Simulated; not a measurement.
# What settings do to one calculation: perovskite alloy of KMgF3 and KZnF3 (0 of 4 Mg sites exchanged), 20 atoms with displaced atoms

unnamed code (PAW, plane waves), atoms fixed. The base input:

```yaml
crystal:
  lattice:
    - [7.997182, 0.000000, 0.000000]
    - [0.000000, 7.997182, 0.000000]
    - [0.000000, 0.000000, 3.998591]
  atoms:
    - { symbol: K, position: [0.985592, 0.008026, 0.016735] }
    - { symbol: K, position: [0.003065, 0.504138, 0.016273] }
    - { symbol: K, position: [0.511663, 0.008975, 0.996099] }
    - { symbol: K, position: [0.495293, 0.493087, 0.018254] }
    - { symbol: Mg, position: [0.268229, 0.255764, 0.494876] }
    - { symbol: Mg, position: [0.237194, 0.742802, 0.491641] }
    - { symbol: Mg, position: [0.748363, 0.269213, 0.500134] }
    - { symbol: Mg, position: [0.730005, 0.731092, 0.504893] }
    - { symbol: F, position: [0.246128, 0.260510, 0.985907] }
    - { symbol: F, position: [0.254016, 0.755181, 0.002839] }
    - { symbol: F, position: [0.763859, 0.243871, 0.019437] }
    - { symbol: F, position: [0.760213, 0.766512, 0.010574] }
    - { symbol: F, position: [0.003644, 0.248317, 0.501037] }
    - { symbol: F, position: [0.990919, 0.746032, 0.518796] }
    - { symbol: F, position: [0.495846, 0.250723, 0.512202] }
    - { symbol: F, position: [0.498548, 0.743942, 0.516567] }
    - { symbol: F, position: [0.245890, 0.000333, 0.519067] }
    - { symbol: F, position: [0.243898, 0.493378, 0.503373] }
    - { symbol: F, position: [0.740554, 0.000729, 0.492487] }
    - { symbol: F, position: [0.768631, 0.513786, 0.518544] }
kpoints:
  mp_grid: { grid: [2, 2, 2], shift: [0.5, 0.5, 0.5] }
hamiltonian:
  xc: pbesol
scf:
  occupations: { method: fermi_dirac, width: 0.01 }
output:
  forces: true
  eigenvalues: true
  stress: true
  populations: true
```

Command:

```sh
dft run in.yaml --threads 7 --pin off --max-ram 13300MiB --runs-dir r --events-out ev --progress --plain
```

It converged in 8 iterations and 2.9 s of wall time on 7 threads of a Neoverse-V2 processor, on a host shared with other runs; peak host memory 0.89 GiB; largest force component 3.49 eV/Å, pressure 0.93 GPa. The cutoff was the default, 420 eV. The base isn't a converged reference: it has few k points, and its atoms are unrelaxed. Each run below changes the keys shown and caps the iterations.

```
run                                                                            changed     ending  iterations  free energy less the base (meV per atom)  rms change of forces (eV/Å)  change of pressure (GPa)  wall time (s, shared host)
  1                                          xc_grid 3 (2 is the default), max_iter 70  converged           7                                       0.0                        0.000                      0.00                     1.9 CPU
  2                                                       max_iter 50, total_charge -2  converged          10                                other zero                        0.595                      3.61                     2.3 CPU
  3  dr2_threshold 1e-12, xc_grid 1 (2 is the default), n_extra_bands 60, max_iter 100  converged          13                                       0.0                        0.002                      0.00                     3.3 CPU
  4                                 max_iter 90, k points the single k point (½, ½, ½)  converged           9                                     -79.7                        0.163                     -1.44                     0.7 CPU
  5                                                  dr2_threshold 1e-09, max_iter 100  converged          10                                       0.0                        0.000                      0.00                     2.1 CPU
  6                                dispersion rvv10, dr2_threshold 0.0001, max_iter 50    refused           –                                         –                            –                         –                           –
  7        accuracy low (cutoff and grids as in the base), max_iter 80, total_charge 2  converged          47                                other zero                        0.453                      6.52                     6.9 CPU
  8                                       ecutwfc 350 eV, ecutrho_ratio 6, max_iter 80  converged           7                                      71.1                        0.006                      0.12                     2.1 CPU
```

«Other zero»: another functional, charge or dispersion term moves the zero of energy, so the difference says nothing of accuracy.

Which changes leave the result alone, and which of the same physical model moves the forces most?

The forces move by under 0.002 eV/Å in runs 1, 5. Run 4 (max_iter 90, k points the single k point (½, ½, ½)) moves them most among the runs with the same functional, charge and dispersion term, by 0.163 eV/Å.

Why did some runs give no result?

- run 6: inconsistent input (hamiltonian.dispersion, hamiltonian.xc): `dispersion: rvv10` has no transferable b for PBE exchange — Sabatini et al. (2013) fitted b=6.3 to rPW86, and the PBE refits of Peng & Perdew (2017) are task-dependent (b=6.6 S22 / b=10.0 layered). …
